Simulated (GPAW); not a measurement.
AgO:

```xyz
2
Lattice="0.0000 2.4080 2.4080 2.4080 0.0000 2.4080 2.4080 2.4080 0.0000" Properties=species:S:1:pos:R:3 pbc="T T T"
Ag    0.0000    0.0000    0.0000
O     3.6120    3.6120    3.6120
```

Base run:

- Program: GPAW 26.7.0
- Functional: RPBE
- Potentials or basis: the program's PAW data sets (release 1.2.1) made for this functional
- Cutoff: 800 eV
- Basis: pw
- k mesh: 10 × 10 × 10
- Occupations: gaussian, width 0.05 eV
- Spin: no spin polarisation

Its results: band gap on the k mesh none (metal or under the smearing width); pressure 22.9 GPa.

Problem. The run is repeated on the same cell with these changes: functional from RPBE to LDA. What comes out?

Solution. Band gap on the k mesh none (metal or under the smearing width); pressure 5.6 GPa.

LDA binds more tightly than RPBE, so the same cell stands under less pressure.

Caveats: an odd number of electrons without spin polarisation forces a metal; a magnetic or distorted state may lie lower; so large a pressure means that the cell lies far from this level's equilibrium, or that cutoff or potentials fall short (some runs).

Wall-clock times with 2 atoms in the input: LDA single point, 17 s; RPBE single point, 19 s. They ran on one thread of Intel Xeon 6975P-C (Granite Rapids). This isn't a like-for-like benchmark. The hosts were shared, so the times are rough.
